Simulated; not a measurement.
**In16P16C: course of a relaxation**

Theory: DFT PBE, scalar-relativistic, plane waves, PAW. (420 eV cutoff, 2×2×2 k-mesh, shifted by half a step, Gaussian smearing of 0.02 eV, no spin polarisation)

What was changed: C interstitial, charge +2, atoms relaxed at the host's cell.

In a supercell of 33 atoms the defect feels its periodic images.

Spin polarisation was left out.

Command:

```bash
dft run input.yaml --threads 4 --pin off --max-ram 10240MiB --backend cpu --events-out ev --progress --plain --runs-dir out
```

Input:

```yaml
crystal:
  lattice:
    - [-5.9597880289, 5.9597880289, 5.9597880289]
    - [5.9597880289, -5.9597880289, 5.9597880289]
    - [5.9597880289, 5.9597880289, -5.9597880289]
  atoms:
    - { symbol: In, position: [0.5, 0.5, -0.0115157246] }
    - { symbol: In, position: [0.5, 0.7648116191, 0.7648116191] }
    - { symbol: In, position: [0.5, -0.0115157246, 0.5] }
    - { symbol: In, position: [0.75, 0.25, 0.0] }
    - { symbol: In, position: [0.5, 0.2351883809, 0.2351883809] }
    - { symbol: In, position: [0.7648116191, 0.5, 0.7648116191] }
    - { symbol: In, position: [0.7648116191, 0.7648116191, 0.5] }
    - { symbol: In, position: [0.0115157246, 0.0115157246, 0.0115157246] }
    - { symbol: In, position: [0.75, 0.0, 0.25] }
    - { symbol: In, position: [0.0, 0.25, 0.75] }
    - { symbol: In, position: [-0.0115157246, 0.5, 0.5] }
    - { symbol: In, position: [0.25, 0.75, 0.0] }
    - { symbol: In, position: [0.0, 0.75, 0.25] }
    - { symbol: In, position: [0.25, 0.0, 0.75] }
    - { symbol: In, position: [0.2351883809, 0.2351883809, 0.5] }
    - { symbol: In, position: [0.2351883809, 0.5, 0.2351883809] }
    - { symbol: P, position: [0.2505531663, 0.5, -0.0075265444] }
    - { symbol: P, position: [0.2419202893, 0.7494468337, 0.7494468337] }
    - { symbol: P, position: [0.2505531663, -0.0075265444, 0.5] }
    - { symbol: P, position: [0.5, 0.2505531663, -0.0075265444] }
    - { symbol: P, position: [0.3004987326, 0.3004987326, 0.3004987326] }
    - { symbol: P, position: [0.5, 0.5, 0.6995012674] }
    - { symbol: P, position: [0.5, 0.6995012674, 0.5] }
    - { symbol: P, position: [0.7580797107, 0.0075265444, 0.0075265444] }
    - { symbol: P, position: [0.5, -0.0075265444, 0.2505531663] }
    - { symbol: P, position: [0.7494468337, 0.2419202893, 0.7494468337] }
    - { symbol: P, position: [0.6995012674, 0.5, 0.5] }
    - { symbol: P, position: [0.0075265444, 0.7580797107, 0.0075265444] }
    - { symbol: P, position: [0.7494468337, 0.7494468337, 0.2419202893] }
    - { symbol: P, position: [0.0075265444, 0.0075265444, 0.7580797107] }
    - { symbol: P, position: [-0.0075265444, 0.2505531663, 0.5] }
    - { symbol: P, position: [-0.0075265444, 0.5, 0.2505531663] }
    - { symbol: C, position: [0.5, 0.5, 0.5] }
  host:
    lattice:
      - [0.0, 2.9798940145, 2.9798940145]
      - [2.9798940145, 0.0, 2.9798940145]
      - [2.9798940145, 2.9798940145, 0.0]
    atoms:
      - { symbol: In, position: [0.0, 0.0, 0.0] }
      - { symbol: P, position: [0.25, 0.25, 0.25] }
total_charge: 2
basis:
  ecutwfc: 420
  xc_grid: 2
kpoints:
  mp_grid: { grid: [2, 2, 2], shift: [0.5, 0.5, 0.5] }
hamiltonian:
  xc: pbe
scf:
  occupations: { method: gaussian, width: 0.02 }
output:
  forces: true
  stress: false
  eigenvalues: true
  charged_corrections:
    defect_position: [0.5, 0.5, 0.5]
    epsilon: [[15.0794, 0.0, 0.0], [0.0, 15.0794, 0.0], [0.0, 0.0, 15.0794]]
  write_density: true
  write_potential: true
  elf: true
  volumetric_format: npy
relax:
  adjacent_minimum: "off"
  f_tol: 0.025
  max_steps: 45
```

F is the free energy.

Steps:

```csv
step,F − F(1) (eV),largest force component (eV/Å)
1,0.0000,0.130
2,-0.0497,0.068
3,-0.0562,0.049
4,-0.0604,0.022
5,-0.0604,0.021
```

Relaxed structure:

```
CELL_PARAMETERS angstrom
-5.95979 5.95979 5.95979
5.95979 -5.95979 5.95979
5.95979 5.95979 -5.95979
ATOMIC_POSITIONS crystal
In 0.50000 0.50000 0.99738
In 0.50000 0.76394 0.76394
In 0.50000 0.99738 0.50000
In 0.75000 0.25000 0.00000
In 0.50000 0.23606 0.23606
In 0.76394 0.50000 0.76394
In 0.76394 0.76394 0.50000
In 0.00262 0.00262 0.00262
In 0.75000 0.00000 0.25000
In 0.00000 0.25000 0.75000
In 0.99738 0.50000 0.50000
In 0.25000 0.75000 0.00000
In 0.00000 0.75000 0.25000
In 0.25000 0.00000 0.75000
In 0.23606 0.23606 0.50000
In 0.23606 0.50000 0.23606
P 0.24934 0.50000 0.99219
P 0.24285 0.75066 0.75066
P 0.24934 0.99219 0.50000
P 0.50000 0.24934 0.99219
P 0.29663 0.29663 0.29663
P 0.50000 0.50000 0.70337
P 0.50000 0.70337 0.50000
P 0.75715 0.00781 0.00781
P 0.50000 0.99219 0.24934
P 0.75066 0.24285 0.75066
P 0.70337 0.50000 0.50000
P 0.00781 0.75715 0.00781
P 0.75066 0.75066 0.24285
P 0.00781 0.00781 0.75715
P 0.99219 0.24934 0.50000
P 0.99219 0.50000 0.24934
C 0.50000 0.50000 0.50000
```

The run converged. Time: 93 s on 4 threads of Arm Neoverse V1 (shared host), peak memory 1.8 GiB.